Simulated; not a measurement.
NaBi:

```xyz
2
Lattice="3.4052 0.0000 0.0000 0.0000 3.4052 0.0000 0.0000 0.0000 4.8671" Properties=species:S:1:pos:R:3 pbc="T T T"
Bi    0.0000    0.0000    0.0000
Na    1.7026    1.7026    2.4336
```

The cell is a database's computed one.

* Program: an electronic-structure code
* Task: relaxation of cell and atoms
* Functional: HF
* Potentials or basis: built-in PAW
* Cutoff: 420 eV (not typed: the program's choice for these potentials)
* k mesh: 4 × 4 × 3
* Occupations: fermi-dirac, width 0.05 eV
* Spin: no spin polarisation

At the start: volume 28.22 Å³/atom.

Q: Where does the relaxation end?

A: It ends after 5 steps and the volume is 31.58 Å³/atom (+11.9 %); space group P4/mmm (No. 123, to 0.05 Å).

The path:
```csv
step,energy change (eV),largest force (eV/Å),volume (Å³)
1,0.0000,0.0000,56.44
2,-0.0763,0.0000,62.02
3,-0.0797,0.0000,63.02
4,-0.0797,0.0000,63.16
5,-0.0806,0.0000,63.16
```

Final structure:
```cif
data_structure
_symmetry_space_group_name_H-M 'P 1'
_symmetry_Int_Tables_number 1
_cell_length_a 3.5572
_cell_length_b 3.5572
_cell_length_c 4.9913
_cell_angle_alpha 90.000
_cell_angle_beta 90.000
_cell_angle_gamma 90.000
_cell_volume 63.16
loop_
_atom_site_label
_atom_site_type_symbol
_atom_site_fract_x
_atom_site_fract_y
_atom_site_fract_z
_atom_site_occupancy
Bi1 Bi 0.00000 0.00000 0.00000 1
Na1 Na 0.50000 0.50000 0.50000 1
```

Caveat: the k mesh is coarse (spacing up to 0.46 Å⁻¹), so the values aren't converged, least of all with exact exchange; the plane-wave basis is chosen anew once the cell has moved, so the energies of steps on either side of that aren't comparable; the PAW data sets come from PBE, with cores solved anew for the run's functional, which leaves a small shift of forces and pressure.

Run time: the HF cell relaxation behind this (2 atoms in its input) took 74 s of wall time on 2 threads of Intel Xeon at 2.7 GHz, with a peak memory of 0.84 GiB. Launch command: `dft run input.yaml --threads 2 --pin off --max-ram 5632MiB --backend cpu --events-out ev --progress --plain --runs-dir out`. The host was shared, and the program was a development build.
